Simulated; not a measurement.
A sound run on GdGa2 (P6/mmm), volume scaled by 0.76 (DFT, PBE, PAW with the program's default frozen-core files, scalar-relativistic):

```yaml
crystal:
  lattice:
    - [3.8538275658, 0.0, 0.0]
    - [-1.9269137829, 3.3375125739, 0.0]
    - [0.0, 0.0, 3.7753456405]
  atoms:
    - { symbol: Gd, position: [0.0, 0.0, 0.0], spin: 7.0 }
    - { symbol: Ga, position: [0.3333333333, 0.6666666667, 0.5] }
    - { symbol: Ga, position: [0.6666666667, 0.3333333333, 0.5] }
magnetization:
  spin_polarized: true
kpoints:
  mp_grid: { grid: [7, 7, 6] }
scf:
  occupations: { method: fermi_dirac, width: 0.03 }
hamiltonian:
  xc: pbe
  pseudopotentials: { kind: paw }
output:
  forces: true
  stress: true
  eigenvalues: true
  populations: true
```

It converged in 11 iterations. Site moments (μB): Gd1 7.00, Ga2 -0.01, Ga3 -0.01. Cell moment 7.17 μB. Pressure 40.47 GPa.

The input is then changed, output keys apart:

```diff
+  max_iter: 2
```

**Question.** What happens?

**Answer.** The run ended without an accepted result. The fault put in on purpose is too few SCF iterations; the log may name another complaint first.
```
Gd: projections on atomic orbitals take those of the free atom [Kr 4d10] 4f7 5s2 5p6 5d1 6s2, of charge +0.00 (hamiltonian.pseudopotentials.projection_atoms); the dataset's partial waves leave at most 2.5e-4 of an orbital's norm unspanned inside its sphere
Engine: dft
Pseudopotentials: kind: paw
Pseudopotential: Gd, paw, valence charge 18, recommended cutoff 420 eV (normal), Gd.paw
Pseudopotential: Ga, paw, valence charge 13, recommended cutoff 420 eV (normal), Ga.paw
Functional definition: PBE
  parameter kappa = 0.804
  parameter beta = 0.06672455060314922
  exchange = pbe_x(kappa = kappa, mu = beta*pi^2/3)
  correlation = pbe_c(beta = beta)
Crystal: 3 atoms, lattice volume = 48.559 Å³
Basis set: ecut = 420 eV, 913 PW (Γ), exchange–correlation on 54×54×54 points (8 copies of the dense FFT grid, shifted against one another)
Bands: 31, of which v1, the nominal top of the filled ones, is band 22 counted from 1 (21 counted from 0)
Symmetry: 24 space group operations
Space group: P6/mmm (ITA 191), of the structure as read, at distance tolerance 3.6e-5 Å
Magnetic group: BNS 191.233 (UNI 1463), of the structure as read, at distance tolerance 3.6e-5 Å
k-points: 32 of 294
Non-local potential: Gd, projectors of the file, l = 0: 3, l = 1: 2, l = 2: 2, l = 3: 3
Non-local potential: Ga, projectors of the file, l = 0: 2, l = 1: 2, l = 2: 3, l = 3: 1
PAW form: soft (Blöchl's): semilocal exchange-correlation on the pseudo side does not see the compensation charge
PAW one-centre angular grid: Gd, 590 points (default); XC on 64 Gauss nodes
PAW one-centre angular grid: Ga, 590 points (default); XC on 64 Gauss nodes
Initial density: superposition of atomic densities (chi_scale 0.1, normalization cell, long waves kept (reshape's long-wave potential 0.00 eV rms))
Starting moments: Σ|m| = 7 μB on 1 of 3 sites
Initial wavefunctions: pseudopotential atomic-orbital guess
Functional: x = pbe(κ = 0.804, μ = 0.2195149727645171), c = pbe(β = 0.06672455060314922)
SCF iter   1: F=—  HF=-16898.955936 eV  |F-HF|=—  |Δ(HF+E_count)|=         —  Δρ=4.55e-2 (↑3.58e-2 ↓4.55e-2)  dr2=2.00e0  dr2_m=1.06e-1  M=7.074 μB ∫|m|=7.104 μB  β_m=0.30  ethr=3.10e-3  ⟨swp⟩=5.7  Hψ=19479  notcnv=0
Mixer restart at iter 1: flushing history
preconditioner: auto → Kerker (q_TF=auto, 2.684 Å⁻¹)  [metal: Δε(μ)=0.026 eV  Ē_g=13.414 eV  σ=0.030 eV  W_gap=0.22  n_scr=20 (ndim 8)  ℏωp=34.5 eV  f_vac=0.000  D(μ)=1.79/eV (n_scr^D=20)]
spin=Collinear: Kerker preconditioning applied to the charge; magnetization (m = ρ↑ − ρ↓) channel mixes plain (no charge-response kernel on spin).
SCF iter   2: F=—  HF=-16898.566944 eV  |F-HF|=—  |Δ(HF+E_count)|=   3.89e-1  Δρ=3.12e-2 (↑2.08e-2 ↓3.12e-2)  dr2=7.58e-1  dr2_m=7.99e-2  M=7.088 μB ∫|m|=7.128 μB  β_m=0.51  ethr=3.10e-3  ⟨swp⟩=4.1  Hψ=14255  notcnv=0
Error: did not converge after 2 iterations: dr2 = 7.58e-1 (threshold 1.00e-7), under the density mixer `msr1`, which `scf.mixing.algorithm: auto` chose by the deck's other keys (type `scf.mixing.algorithm: msr1` to keep it); raise `scf.max_iter`, which need not help a stalled SCF, or adjust the mixing (`scf.mixing`) or, under a smearing, its width (`scf.occupations.width`, in either direction: ano …
```

Of two timed runs behind this (inputs of 3 atoms; 1 unconverged or failed), the shorter lasted 2.3 s of wall time and the longer 5.4 s, on 2 threads of Arm Neoverse V1. Launch command: `dft run input.yaml --threads 2 --pin off --max-ram 6144MiB --backend cpu --events-out ev --progress --plain --runs-dir out`. The hosts were shared with other jobs. The program was a development build.
